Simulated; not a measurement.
## LDA, PBE, PBEsol and r²SCAN on TaRu

```
Ta Ru
1.0
     3.18700    0.00000    0.00000
     0.00000    3.18700    0.00000
     0.00000    0.00000    3.18700
Ta Ru
1 1
Cartesian
  1.5935 1.5935 1.5935
  0.0000 0.0000 0.0000
```

Atom numbers follow the list: Ta1, Ru2.

The cell comes from COD entry 1537690, which wasn't checked; take it as a given geometry.

Spin polarisation is left out, and whether a magnetic state lies lower isn't shown here.

Spin–orbit coupling is left out, though it moves levels of the heavy atoms by tenths of an eV or more.

One fixed cell is solved with several functionals by LAPW (all electrons), scalar-relativistically. A positive pressure means that the functional wants a larger cell.

Sampling and basis: a Γ-centred 13×13×13 k mesh, Fermi–Dirac smearing of 0.03 eV, basis error target 0.25 meV/atom, no spin polarisation.

Task: One of the runs gave P (GPa) = -7.64, lowest level at Γ above −25 eV, from the valence-band top or, without a gap, the Fermi level (eV) = -21.05. Which setting was it?
A. r²SCAN
B. PBE
C. LDA
D. PBEsol

Result: A. The full set:
```tsv
setting	P (GPa)	lowest level at Γ above −25 eV, from the valence-band top or, without a gap, the Fermi level (eV)
PBE	-3.10	-20.51
LDA	-16.19	-20.48
PBEsol	-11.07	-20.46
r²SCAN	-7.64	-21.05
```

Run times: 4 timed runs behind this (inputs of 2 atoms) took 32 to 45 s of wall time each, on one thread (processor not recorded). The program was a development build.
